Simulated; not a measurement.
YTe3: tuning preconditioner

Crystal: YTe3.

```
CELL_PARAMETERS angstrom
2.16862 -13.18148 0.00000
2.16862 13.18148 0.00000
0.00000 0.00000 4.33837
ATOMIC_POSITIONS crystal
Te 0.70682 0.29318 0.75000
Te 0.29318 0.70682 0.25000
Te 0.42438 0.57562 0.75000
Te 0.57562 0.42438 0.25000
Te 0.07562 0.92438 0.75000
Te 0.92438 0.07562 0.25000
Y 0.82838 0.17162 0.75000
Y 0.17162 0.82838 0.25000
```

The cell comes from a database or a generator and needn't be the stable form of this composition.

| Property | Result |
| --- | --- |
| Program | unnamed code |
| Task | tuning run |
| Functional | PBE |
| Potentials or basis | PseudoDojo standard (PBE files) |
| Cutoff | 1120 eV |
| Density cutoff | 4480 eV |
| k mesh | 5 × 5 × 5 |
| Occupations | gaussian, width 0.1 eV |
| Spin | no spin polarisation |

These are the settings of the first run; the series varies preconditioner, with any setting tied to it.

Hardware: 4 threads of Arm Neoverse N1.

```csv
preconditioner,energy less the last converged row (meV/atom),SCF cycles,wall time (s),peak memory (GiB)
auto,0.00,12,62,2.4
none,0.00,14,120,2.5
kerker,0.00,12,62,2.4
kerker_dos,0.00,12,61,2.4
resta,0.00,14,120,2.4
local_kerker,0.00,11,68,2.4
ldos,0.00,11,68,2.5
```

Fastest here: kerker_dos (61 s), level within noise with auto, kerker, local_kerker, ldos; slowest of those that converged: none (120 s). These are single runs, one after another on one machine, so differences under about a fifth mean little.

The run has no spin-orbit coupling, so splittings on Te are missing.
